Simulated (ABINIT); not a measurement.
# In2Pt (Damiaoite) (Fm-3m) in ABINIT: notebook

Runs on In2Pt (Damiaoite). Level: PBE. Tasks: single point.

Program: ABINIT 10.8.3 (patched build). These are calculated values, not measurements. Logs are shortened: lines on timing, memory, paths and dates and some standing lists are left out, and cuts for length are marked. The log counts tension as positive stress, the text compression.

**1. Starting point**

The structure is cubic, space group Fm-3m (No. 225). The conventional cell has a = 6.364 Å, b = 6.364 Å, c = 6.364 Å, α = 90.00°, β = 90.00°, γ = 90.00°. Around Pt (site symmetry m-3m) lie 8 In at 2.76 Å. Around In (site symmetry -43m) lie 4 Pt at 2.76 Å.

**2. Single point, PBE**

run.abi reads:

```
# Pseudopotentials
pp_dirpath "./"
pseudos "Pt.upf, In.upf"

# Structure
acell 8.5038196331 8.5038196331 8.5038196331
rprim
     0.0000000000     0.7071067812     0.7071067812
     0.7071067812     0.0000000000     0.7071067812
     0.7071067812     0.7071067812     0.0000000000
ntypat 2
znucl 78 49
natom 3
typat 1 2 2
xred
     0.0000000000     0.0000000000     0.0000000000
     0.7500000000     0.7500000000     0.7500000000
     0.2500000000     0.2500000000     0.2500000000

# Plane-wave basis
ecut 1142.878222 eV

# k points
kptopt 1
ngkpt 7 7 7
nshiftk 1
shiftk 0.0 0.0 0.0

# Exchange and correlation
ixc 11

# Bands and occupations
nband 27
occopt 3
tsmear 0.05 eV

# SCF cycle
nstep 100
tolvrs 1.0e-10

# Output
iomode 3
prtwf 0
prtden 0
prteig 0
prtebands 0
```

Potentials or basis: unnamed-code NC PBE.

Run with:

```bash
$ abinit run.abi > log 2>&1
```

run.abo:

```text
[... set-up lines left out ...]
 ETOT  1  -262.28808639578    -2.623E+02 6.862E-01 3.713E+02
 ETOT  2  -263.20227513108    -9.142E-01 5.729E-02 1.437E+03
 ETOT  3  -263.37580474553    -1.735E-01 9.007E-03 9.099E+01
 ETOT  4  -263.38585497668    -1.005E-02 1.709E-02 1.179E+01
 ETOT  5  -263.38720147014    -1.346E-03 3.746E-03 6.923E-01
 ETOT  6  -263.38727471047    -7.324E-05 3.702E-03 5.282E-02
 ETOT  7  -263.38728015532    -5.445E-06 2.108E-03 5.511E-03
 ETOT  8  -263.38728071374    -5.584E-07 1.914E-03 4.491E-04
 ETOT  9  -263.38728076359    -4.985E-08 9.272E-04 7.258E-07
 ETOT 10  -263.38728076371    -1.173E-10 7.281E-04 4.189E-09
 ETOT 11  -263.38728076371    -1.478E-12 3.304E-04 1.410E-09
 ETOT 12  -263.38728076372    -1.000E-11 2.445E-04 1.264E-10
 ETOT 13  -263.38728076371     4.320E-12 1.079E-04 8.024E-13

 At SCF step   13       vres2   =  8.02E-13 < tolvrs=  1.00E-10 =>converged.

 Cartesian components of stress tensor (hartree/bohr^3)
  sigma(1 1)= -1.94247619E-04  sigma(3 2)=  0.00000000E+00
  sigma(2 2)= -1.94247619E-04  sigma(3 1)=  0.00000000E+00
  sigma(3 3)= -1.94247619E-04  sigma(2 1)=  0.00000000E+00

--- !ResultsGS
iteration_state: {dtset: 1, }
comment   : Summary of ground state results
lattice_vectors:
- [  0.0000000,   6.0131085,   6.0131085, ]
- [  6.0131085,   0.0000000,   6.0131085, ]
- [  6.0131085,   6.0131085,   0.0000000, ]
lattice_lengths: [   8.50382,    8.50382,    8.50382, ]
lattice_angles: [ 60.000,  60.000,  60.000, ] # degrees, (23, 13, 12)
lattice_volume:   4.3483763E+02
convergence: {deltae:  4.320E-12, res2:  8.024E-13, residm:  1.079E-04, diffor: null, }
etotal    :  -2.63387281E+02
entropy   :   0.00000000E+00
fermie    :   3.34644036E-01
cartesian_stress_tensor: # hartree/bohr^3
- [ -1.94247619E-04,   0.00000000E+00,   0.00000000E+00, ]
- [  0.00000000E+00,  -1.94247619E-04,   0.00000000E+00, ]
- [  0.00000000E+00,   0.00000000E+00,  -1.94247619E-04, ]
pressure_GPa:   5.7150E+00
xred      :
- [  0.0000E+00,   0.0000E+00,   0.0000E+00, Pt]
- [  7.5000E-01,   7.5000E-01,   7.5000E-01, In]
- [  2.5000E-01,   2.5000E-01,   2.5000E-01, In]
cartesian_forces: # hartree/bohr
- [ -1.39936212E-30,  -4.66454041E-31,   4.66454041E-31, ]
- [  2.79872425E-30,  -1.86581617E-30,  -9.32908083E-31, ]
- [ -1.39936212E-30,   2.33227021E-30,   4.66454041E-31, ]
force_length_stats: {min:   1.54705304E-30, max:   3.49062242E-30, mean:   2.59908493E-30, }
...

 Integrated electronic density in atomic spheres:
 ------------------------------------------------
 Atom  Sphere_radius  Integrated_density
    1        2.00000         14.58083604
    2        2.00000          9.89539102
    3        2.00000          9.89539102
================================================================================

 ----iterations are completed or convergence reached----

 Mean square residual over all n,k,spin=   31.247E-08; max=  10.789E-05
 reduced coordinates (array xred) for    3 atoms
       0.000000000000      0.000000000000      0.000000000000
       0.750000000000      0.750000000000      0.750000000000
       0.250000000000      0.250000000000      0.250000000000
 rms dE/dt=  1.2544E-29; max dE/dt=  1.6829E-29; dE/dt below (all hartree)
    1       0.000000000000      0.000000000000      0.000000000000
    2       0.000000000000     -0.000000000000     -0.000000000000
    3      -0.000000000000      0.000000000000     -0.000000000000

 cartesian coordinates (angstrom) at end:
    1      0.00000000000000     0.00000000000000     0.00000000000000
    2      4.77299999684728     4.77299999684728     4.77299999684728
    3      1.59099999894909     1.59099999894909     1.59099999894909

 cartesian forces (hartree/bohr) at end:
    1     -0.00000000000000    -0.00000000000000     0.00000000000000
    2      0.00000000000000    -0.00000000000000    -0.00000000000000
    3     -0.00000000000000     0.00000000000000     0.00000000000000
 frms,max,avg= 1.5703183E-30 2.7987242E-30   0.000E+00  0.000E+00  0.000E+00 h/b

 cartesian forces (eV/Angstrom) at end:
    1     -0.00000000000000    -0.00000000000000     0.00000000000000
    2      0.00000000000000    -0.00000000000000    -0.00000000000000
    3     -0.00000000000000     0.00000000000000     0.00000000000000
 frms,max,avg= 8.0749014E-29 1.4391619E-28   0.000E+00  0.000E+00  0.000E+00 e/A
 length scales=  8.503819633100  8.503819633100  8.503819633100 bohr
              =  4.500027552413  4.500027552413  4.500027552413 angstroms
 Fermi (or HOMO) energy (hartree) =   0.33464   Average Vxc (hartree)=  -0.42516
 Eigenvalues (hartree) for nkpt=  20  k points:
 kpt#   1, nband= 27, wtk=  0.00292, kpt=  0.0000  0.0000  0.0000 (reduced coord)
  -3.27936   -1.59617   -1.59617   -1.59617   -0.20973   -0.20973   -0.20280   -0.20280
  -0.20280   -0.19094   -0.19094   -0.19094   -0.18238   -0.18238   -0.03116    0.17846
   0.17846    0.17846    0.22880    0.22880    0.37365    0.49864    0.49864    0.49864
   0.50995    0.50995    0.50995
      occupation numbers for kpt#   1
   2.00000    2.00000    2.00000    2.00000    2.00000    2.00000    2.00000    2.00000
   2.00000    2.00000    2.00000    2.00000    2.00000    2.00000    2.00000    2.00000
   2.00000    2.00000    2.00000    2.00000    0.00000    0.00000    0.00000    0.00000
   0.00000    0.00000    0.00000
 prteigrs : prtvol=0 or 1, do not print more k-points.

--- !EnergyTerms
iteration_state     : {dtset: 1, }
comment             : Components of total free energy in Hartree
kinetic             :  1.21101003210623E+02
hartree             :  5.79105958396012E+01
xc                  : -6.39397138635894E+01
Ewald energy        : -1.72711021939974E+02
psp_core            :  7.81146016475292E+00
local_psp           : -1.92001968395687E+02
non_local_psp       : -2.15571581489891E+01
internal            : -2.63386803133263E+02
'-kT*entropy'       : -4.77630451441359E-04
total_energy        : -2.63387280763714E+02
total_energy_eV     : -7.16713302914007E+03
band_energy         : -1.69520941335703E+01
...

 Cartesian components of stress tensor (hartree/bohr^3)
  sigma(1 1)= -1.94247619E-04  sigma(3 2)=  0.00000000E+00
  sigma(2 2)= -1.94247619E-04  sigma(3 1)=  0.00000000E+00
  sigma(3 3)= -1.94247619E-04  sigma(2 1)=  0.00000000E+00

-Cartesian components of stress tensor (GPa)         [Pressure=  5.7150E+00 GPa]
- sigma(1 1)= -5.71496227E+00  sigma(3 2)=  0.00000000E+00
- sigma(2 2)= -5.71496227E+00  sigma(3 1)=  0.00000000E+00
- sigma(3 3)= -5.71496227E+00  sigma(2 1)=  0.00000000E+00

== END DATASET(S) ==============================================================
================================================================================

 -outvars: echo values of variables after computation  --------
            acell      8.5038196331E+00  8.5038196331E+00  8.5038196331E+00 Bohr
           etotal     -2.6338728076E+02
            fcart     -1.3993621240E-30 -4.6645404132E-31  4.6645404132E-31
                       2.7987242479E-30 -1.8658161653E-30 -9.3290808265E-31
                      -1.3993621240E-30  2.3322702066E-30  4.6645404132E-31
            rprim      0.0000000000E+00  7.0710678120E-01  7.0710678120E-01
                       7.0710678120E-01  0.0000000000E+00  7.0710678120E-01
                       7.0710678120E-01  7.0710678120E-01  0.0000000000E+00
           strten     -1.9424761937E-04 -1.9424761937E-04 -1.9424761937E-04
                       0.0000000000E+00  0.0000000000E+00  0.0000000000E+00
           xangst      0.0000000000E+00  0.0000000000E+00  0.0000000000E+00
                       4.7729999968E+00  4.7729999968E+00  4.7729999968E+00
                       1.5909999989E+00  1.5909999989E+00  1.5909999989E+00
             xred      0.0000000000E+00  0.0000000000E+00  0.0000000000E+00
                       7.5000000000E-01  7.5000000000E-01  7.5000000000E-01
                       2.5000000000E-01  2.5000000000E-01  2.5000000000E-01
 Calculation completed.
```

It took 2.9 min on 1 thread of Arm Neoverse V1, shared host; peak memory 0.13 GiB.

What came out:

* Free energy: -7167.1330 eV
* Pressure: 5.7 GPa
* Band gap on the k mesh: none (metal or under the smearing width)
* Valence electrons inside the program's atomic spheres: Pt 14.58; In 9.90

Levels at points of the mesh, in eV from the Fermi level:
```tsv
k point	band 20	band 21	band 22	band 23	band 24	band 25
(0.00, 0.00, 0.00)	-2.88	1.06	4.46	4.46	4.46	4.77
```

The run has no spin-orbit coupling, so splittings on Pt are missing.

**3. Single point, PBE**

Changes to run.abi since step 2:

```diff
@@ -2,3 +2,3 @@
 pp_dirpath "./"
-pseudos "Pt.upf, In.upf"
+pseudos "78_Pt_18_2.2_2.4_pbe_n_v1.0.psp8, 49_In_13_2.5_3.1_pbe_n_v1.0.psp8"
 
@@ -20,3 +20,3 @@
 # Plane-wave basis
-ecut 1142.878222 eV
+ecut 598.650497 eV
```

Potentials or basis: SPMS NC PBE v1.0.

Run with:

```bash
$ abinit run.abi > log 2>&1
```

Wall time 44 s (1 thread of Arm Neoverse V1, shared host); peak memory 0.07 GiB.

Results (log left out):

| Item | Value |
| --- | --- |
| Free energy | -6864.8868 eV |
| Pressure | 5.9 GPa |
| Band gap on the k mesh | none (metal or under the smearing width) |
| Valence electrons inside the program's atomic spheres | Pt 14.53; In 9.86 |

Levels at points of the mesh, in eV from the Fermi level:
```tsv
k point	band 20	band 21	band 22	band 23	band 24	band 25
(0.00, 0.00, 0.00)	-2.87	1.04	4.47	4.47	4.47	4.77
```

Spin-orbit coupling is left out, which matters for the levels of Pt.

**4. Single point, PBE**

Changes to run.abi since step 3:

```diff
@@ -2,3 +2,3 @@
 pp_dirpath "./"
-pseudos "78_Pt_18_2.2_2.4_pbe_n_v1.0.psp8, 49_In_13_2.5_3.1_pbe_n_v1.0.psp8"
+pseudos "Pt.GGA_PBE-JTH.xml, In.GGA_PBE-JTH.xml"
 
@@ -21,2 +21,4 @@
 ecut 598.650497 eV
+pawecutdg 44.0
+pawxcdev 0
 
@@ -32,3 +34,3 @@
 # Bands and occupations
-nband 27
+nband 22
 occopt 3
@@ -38,3 +40,3 @@
 nstep 100
-tolvrs 1.0e-10
+tolvrs 1.0e-9
```

Potentials or basis: JTH PAW PBE v2.0.

Run with:

```bash
$ abinit run.abi > log 2>&1
```

run.abo:

```text
.Version 10.8.3 of ABINIT
 Symmetries : space group Fm -3 m (#225); Bravais cF (face-center cubic)
================================================================================
 Values of the parameters that define the memory need of the present run
     intxc =       0    ionmov =       0      iscf =      17    lmnmax =      18
     lnmax =       6     mgfft =      36  mpssoang =       3    mqgrid =    3001
     natom =       3  nloc_mem =       2    nspden =       1   nspinor =       1
    nsppol =       1      nsym =      48    n1xccc =       1    ntypat =       2
    occopt =       3   xclevel =       2
       mpw =        2156          nfft =       46656          nkpt =          20
 PAW method is used; the additional fine FFT grid is defined by:
   mgfftf=        54    nfftf =    157464
================================================================================
================================================================================

--------------------------------------------------------------------------------
------------- Echo of variables that govern the present computation ------------
--------------------------------------------------------------------------------
 -outvars: echo values of preprocessed input variables --------
            acell      8.5038196331E+00  8.5038196331E+00  8.5038196331E+00 Bohr
              amu      1.95080000E+02  1.14820000E+02
             ecut      2.20000000E+01 Hartree
              ixc          11
         kptrlatt        7    0    0      0    7    0      0    0    7
          kptrlen      5.95267374E+01
            natom           3
[... 234 lines left out ...]
...

--- !EnergyTermsWithPAWCore
iteration_state     : {dtset: 1, }
comment             : 'Components of total free energy, including PAW core contributions'
Total energy        : -3.01772347167263E+04
Total energy DC     : -3.01772347260800E+04
Total energy (eV)   : -8.21164389712468E+05
Total energy DC (eV): -8.21164389966992E+05
...

 Cartesian components of stress tensor (hartree/bohr^3)
  sigma(1 1)= -1.83641144E-04  sigma(3 2)=  0.00000000E+00
  sigma(2 2)= -1.83641144E-04  sigma(3 1)=  0.00000000E+00
  sigma(3 3)= -1.83641144E-04  sigma(2 1)=  0.00000000E+00

-Cartesian components of stress tensor (GPa)         [Pressure=  5.4029E+00 GPa]
- sigma(1 1)= -5.40290900E+00  sigma(3 2)=  0.00000000E+00
- sigma(2 2)= -5.40290900E+00  sigma(3 1)=  0.00000000E+00
- sigma(3 3)= -5.40290900E+00  sigma(2 1)=  0.00000000E+00

== END DATASET(S) ==============================================================
================================================================================

 -outvars: echo values of variables after computation  --------
            acell      8.5038196331E+00  8.5038196331E+00  8.5038196331E+00 Bohr
           etotal     -1.4315050482E+02
            fcart     -4.0814728616E-31 -7.5798781715E-31  2.1573499411E-30
                       4.6645404132E-31  1.8658161653E-30 -3.9648593513E-30
                      -5.8306755166E-32 -1.1078283481E-30  1.8075094101E-30
            rprim      0.0000000000E+00  7.0710678120E-01  7.0710678120E-01
                       7.0710678120E-01  0.0000000000E+00  7.0710678120E-01
                       7.0710678120E-01  7.0710678120E-01  0.0000000000E+00
           strten     -1.8364114415E-04 -1.8364114415E-04 -1.8364114415E-04
                       0.0000000000E+00  0.0000000000E+00  0.0000000000E+00
           xangst      0.0000000000E+00  0.0000000000E+00  0.0000000000E+00
                       4.7729999968E+00  4.7729999968E+00  4.7729999968E+00
                       1.5909999989E+00  1.5909999989E+00  1.5909999989E+00
             xred      0.0000000000E+00  0.0000000000E+00  0.0000000000E+00
                       7.5000000000E-01  7.5000000000E-01  7.5000000000E-01
                       2.5000000000E-01  2.5000000000E-01  2.5000000000E-01
 Calculation completed.
```

It took 61 s on 1 thread of Arm Neoverse V1, shared host; peak memory 0.15 GiB.

What came out:

* Free energy: -3895.3237 eV
* Pressure: 5.4 GPa
* Band gap on the k mesh: none (metal or under the smearing width)
* Valence electrons inside the program's atomic spheres: Pt 8.73; In 11.21

Levels at points of the mesh, in eV from the Fermi level:
```tsv
k point	band 16	band 17	band 18	band 19	band 20	band 21
(0.00, 0.00, 0.00)	-2.88	1.09	4.45	4.45	4.45	4.78
```

Spin-orbit coupling is left out, which matters for the levels of Pt.

**5. Single point, PBE**

Changes to run.abi since step 4:

```diff
@@ -2,3 +2,3 @@
 pp_dirpath "./"
-pseudos "Pt.GGA_PBE-JTH.xml, In.GGA_PBE-JTH.xml"
+pseudos "Pt.GGA_PBE-JTH.xml, In.GGA_PBE-JTH_sp.xml"
 
@@ -34,3 +34,3 @@
 # Bands and occupations
-nband 22
+nband 12
 occopt 3
```

Potentials or basis: JTH PAW PBE v2.0 sp.

Run with:

```bash
$ abinit run.abi > log 2>&1
```

run.abo:

```text
.Version 10.8.3 of ABINIT
 Symmetries : space group Fm -3 m (#225); Bravais cF (face-center cubic)
================================================================================
 Values of the parameters that define the memory need of the present run
     intxc =       0    ionmov =       0      iscf =      17    lmnmax =      18
     lnmax =       6     mgfft =      36  mpssoang =       3    mqgrid =    3001
     natom =       3  nloc_mem =       2    nspden =       1   nspinor =       1
    nsppol =       1      nsym =      48    n1xccc =       1    ntypat =       2
    occopt =       3   xclevel =       2
       mpw =        2156          nfft =       46656          nkpt =          20
 PAW method is used; the additional fine FFT grid is defined by:
   mgfftf=        54    nfftf =    157464
================================================================================
================================================================================

--------------------------------------------------------------------------------
------------- Echo of variables that govern the present computation ------------
--------------------------------------------------------------------------------
 -outvars: echo values of preprocessed input variables --------
            acell      8.5038196331E+00  8.5038196331E+00  8.5038196331E+00 Bohr
              amu      1.95080000E+02  1.14820000E+02
             ecut      2.20000000E+01 Hartree
              ixc          11
         kptrlatt        7    0    0      0    7    0      0    0    7
          kptrlen      5.95267374E+01
            natom           3
[... 229 lines left out ...]
...

--- !EnergyTermsWithPAWCore
iteration_state     : {dtset: 1, }
comment             : 'Components of total free energy, including PAW core contributions'
Total energy        : -3.01772467982360E+04
Total energy DC     : -3.01772467769639E+04
Total energy (eV)   : -8.21164718467093E+05
Total energy DC (eV): -8.21164717888251E+05
...

 Cartesian components of stress tensor (hartree/bohr^3)
  sigma(1 1)= -2.33387456E-04  sigma(3 2)=  0.00000000E+00
  sigma(2 2)= -2.33387456E-04  sigma(3 1)=  0.00000000E+00
  sigma(3 3)= -2.33387456E-04  sigma(2 1)=  0.00000000E+00

-Cartesian components of stress tensor (GPa)         [Pressure=  6.8665E+00 GPa]
- sigma(1 1)= -6.86649603E+00  sigma(3 2)=  0.00000000E+00
- sigma(2 2)= -6.86649603E+00  sigma(3 1)=  0.00000000E+00
- sigma(3 3)= -6.86649603E+00  sigma(2 1)=  0.00000000E+00

== END DATASET(S) ==============================================================
================================================================================

 -outvars: echo values of variables after computation  --------
            acell      8.5038196331E+00  8.5038196331E+00  8.5038196331E+00 Bohr
           etotal     -3.1210895957E+01
            fcart     -1.3993621240E-30  4.6645404132E-31  1.3993621240E-30
                       6.9968106199E-30 -3.7316323306E-30 -1.3993621240E-30
                      -5.5974484959E-30  3.2651782893E-30  3.5032461608E-46
            rprim      0.0000000000E+00  7.0710678120E-01  7.0710678120E-01
                       7.0710678120E-01  0.0000000000E+00  7.0710678120E-01
                       7.0710678120E-01  7.0710678120E-01  0.0000000000E+00
           strten     -2.3338745648E-04 -2.3338745648E-04 -2.3338745648E-04
                       0.0000000000E+00  0.0000000000E+00  0.0000000000E+00
           xangst      0.0000000000E+00  0.0000000000E+00  0.0000000000E+00
                       4.7729999968E+00  4.7729999968E+00  4.7729999968E+00
                       1.5909999989E+00  1.5909999989E+00  1.5909999989E+00
             xred      0.0000000000E+00  0.0000000000E+00  0.0000000000E+00
                       7.5000000000E-01  7.5000000000E-01  7.5000000000E-01
                       2.5000000000E-01  2.5000000000E-01  2.5000000000E-01
 Calculation completed.
```

It took 29 s on 1 thread of Arm Neoverse V1, shared host; peak memory 0.16 GiB.

What came out:

```
Free energy            : -849.2917 eV
Pressure               : 6.9 GPa
Band gap on the k mesh : none (metal or under the smearing width)
```

Levels at points of the mesh, in eV from the Fermi level:
```tsv
k point	band 5	band 6	band 7	band 8	band 9	band 10	band 11	band 12
(0.00, 0.00, 0.00)	-2.90	-2.90	1.13	4.52	4.52	4.52	4.80	4.80
```

Caveat: this set keeps more shells in the core, which shifts pressures and gaps; the atomic spheres overlap. Spin-orbit coupling is left out, which matters for the levels of Pt.

**6. The runs side by side**

| potentials or basis | cutoff (eV) | fine-grid cutoff | gap on the mesh (eV) | pressure (GPa) |
| --- | --- | --- | --- | --- |
| unnamed-code NC PBE | 1143 | - | none | 5.7 |
| SPMS NC PBE v1.0 | 599 | - | none | 5.9 |
| JTH PAW PBE v2.0 | 599 | 1197.3 eV | none | 5.4 |
| JTH PAW PBE v2.0 sp | 599 | 1197.3 eV | none | 6.9 |

Alike in all rows: task single point; level PBE; no spin polarisation; cell as given; k mesh 7 × 7 × 7; smearing fermi-dirac 0.05 eV.

Caveats: this set keeps more shells in the core, which shifts pressures and gaps (some runs); the atomic spheres overlap (some runs).

Total energies depend on the potentials used, so only differences within one code and one set of settings carry meaning.
